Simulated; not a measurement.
# Bond compression in BaAu₂

```
CELL_PARAMETERS angstrom
4.86043 0.00000 0.00000
-2.43021 4.20926 0.00000
0.00000 0.00000 4.21406
ATOMIC_POSITIONS crystal
Ba 0.00000 0.00000 0.00000
Au 0.66667 0.33333 0.50000
Au 0.33333 0.66667 0.50000
```

The cell is Materials Project entry mp-30363, used as a structure alone.

Its shortest bond, of 2.806 Å between atom 2 (Au) and the nearest image of atom 3 (Au), is scaled by moving both atoms along it, with the cell held and the other atoms too. The force apart is half the difference of the two atoms' forces along the bond; it holds the pull and push of their other neighbours too.

Computed with an electronic-structure code; functional PBE, scalar-relativistic. Settings: a Γ-centred 7×7×7 k mesh, Fermi–Dirac smearing of 0.05 eV, no spin polarisation. Methods: LAPW: all electrons, basis error target 1 meV/atom; PAW: frozen-core files, cutoff 420 eV.

Energies are extrapolated to zero smearing and count from the unscaled cell; pressure is positive in compression; gaps take the mesh and a band path. No temperature or zero-point motion is included.

Spin–orbit coupling is left out, which matters for the heavy atoms.

```
bond (Å)  force apart (eV/Å)  P LAPW (GPa)  ΔE LAPW (eV/atom)  P PAW − LAPW (GPa)  ΔE PAW − LAPW (meV/atom)  force PAW − LAPW (eV/Å)
   2.806                0.00          0.70              0.000                0.00                       0.0                    0.000
   2.301                6.57          8.41              0.375               -0.02                      -0.9                   -0.015
   2.133                   ?         17.74              0.930               -0.04                      -2.0                   -0.029
```

Task: Give the missing entry: row "2.133", column "force apart (eV/Å)".

Result: 14.06.

Run times: 6 timed runs behind this (inputs of 3 atoms) took 7.2 s to 3.4 min of wall time each (median 25 s), on one thread of Arm Neoverse V2. Launch command: `dft run input.yaml --threads 1 --pin off --max-ram 3072MiB --backend cpu --events-out ev --progress --plain --runs-dir out`. The hosts were shared, and the program was a development build.
